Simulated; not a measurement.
# TlSbTe2: how settings move the results

This session on TlSbTe2 sets out to sweep the occupation rule and width.

Program: an electronic-structure code. Level of theory: DFT PBE, scalar-relativistic, plane waves, PAW. These are calculated values, not measurements.

1 further run of the same task is left out (it didn't finish).

## Step 1: The structure to begin with

It takes space group R-3m (No. 166, trigonal). Conventional cell: a = 4.425 Å, b = 4.425 Å, c = 23.303 Å, α = 90.00°, β = 90.00°, γ = 120.00°. Tl (site symmetry -3m) has 6 Te at 3.31 Å as nearest neighbours. Sb (site symmetry -3m) is surrounded by 6 Te at 3.11 Å. Te (site symmetry 3m) has 3 Sb at 3.11 Å and 3 Tl at 3.31 Å as nearest neighbours.

As a file:

```
CELL_PARAMETERS angstrom
2.21250 1.27739 7.76767
-2.21250 1.27739 7.76767
0.00000 -2.55477 7.76767
ATOMIC_POSITIONS crystal
Tl 0.00000 0.00000 0.00000
Sb 0.50000 0.50000 0.50000
Te 0.24300 0.24300 0.24300
Te 0.75700 0.75700 0.75700
```

The structure comes from the Crystallography Open Database; it is used as listed.

## Step 2: The base run, which the others are set against

Input file input.yaml:

```yaml
crystal:
  lattice:
    - [2.2124994778, 1.2773871691, 7.76767]
    - [-2.2124994778, 1.2773871691, 7.76767]
    - [0.0, -2.5547743382, 7.76767]
  atoms:
    - { symbol: Tl, position: [0.0, 0.0, 0.0] }
    - { symbol: Sb, position: [0.5, 0.5, 0.5] }
    - { symbol: Te, position: [0.243, 0.243, 0.243] }
    - { symbol: Te, position: [0.757, 0.757, 0.757] }
basis:
  ecutwfc: 420
kpoints:
  mp_grid: { grid: [12, 12, 12] }
hamiltonian:
  xc: pbe
scf:
  occupations: { method: gaussian, width: 0.1 }
output:
  forces: true
  stress: true
  eigenvalues: true
  populations: true
```


## Step 3: Occupation rule and width: Gaussian 0.02 eV

Input file input.yaml:

```yaml
crystal:
  lattice:
    - [2.2124994778, 1.2773871691, 7.76767]
    - [-2.2124994778, 1.2773871691, 7.76767]
    - [0.0, -2.5547743382, 7.76767]
  atoms:
    - { symbol: Tl, position: [0.0, 0.0, 0.0] }
    - { symbol: Sb, position: [0.5, 0.5, 0.5] }
    - { symbol: Te, position: [0.243, 0.243, 0.243] }
    - { symbol: Te, position: [0.757, 0.757, 0.757] }
basis:
  ecutwfc: 420
kpoints:
  mp_grid: { grid: [12, 12, 12] }
hamiltonian:
  xc: pbe
scf:
  occupations: { method: gaussian, width: 0.02 }
output:
  forces: true
  stress: true
  eigenvalues: true
```

## Step 4: Occupation rule and width set to Gaussian 0.05 eV

Changes to input.yaml since step 3:

```diff
@@ -17,3 +17,3 @@
 scf:
-  occupations: { method: gaussian, width: 0.02 }
+  occupations: { method: gaussian, width: 0.05 }
 output:
```

## Step 5: Occupation rule and width set to Gaussian 0.3 eV

Changes to input.yaml since step 4:

```diff
@@ -17,3 +17,3 @@
 scf:
-  occupations: { method: gaussian, width: 0.05 }
+  occupations: { method: gaussian, width: 0.3 }
 output:
```

## Step 6: Occupation rule and width set to Gaussian 0.5 eV

Changes to input.yaml since step 5:

```diff
@@ -17,3 +17,3 @@
 scf:
-  occupations: { method: gaussian, width: 0.3 }
+  occupations: { method: gaussian, width: 0.5 }
 output:
```

(Steps that only read results are left out.)

**Question.** What does this series show? Wanted: largest energy shift, occupation rule and width.

The runs gave:

| quantity | value |
| --- | --- |
| largest energy shift, occupation rule and width | 4.27 meV/atom at Gaussian 0.5 |

**Reading.** Smearing shifts the free energy by as much as 3.41 meV/atom (Gaussian 0.5); extrapolating to zero width leaves 4.27 at most. Spin-orbit coupling is left out, which matters for the bands of Sb, Te, Tl.

Time and hardware: 5 of the runs behind this (PBE single point; inputs of 4 atoms) needed 27 to 32 s of wall time each (median 28 s), on 2 threads (processor not recorded). The program was a development build.
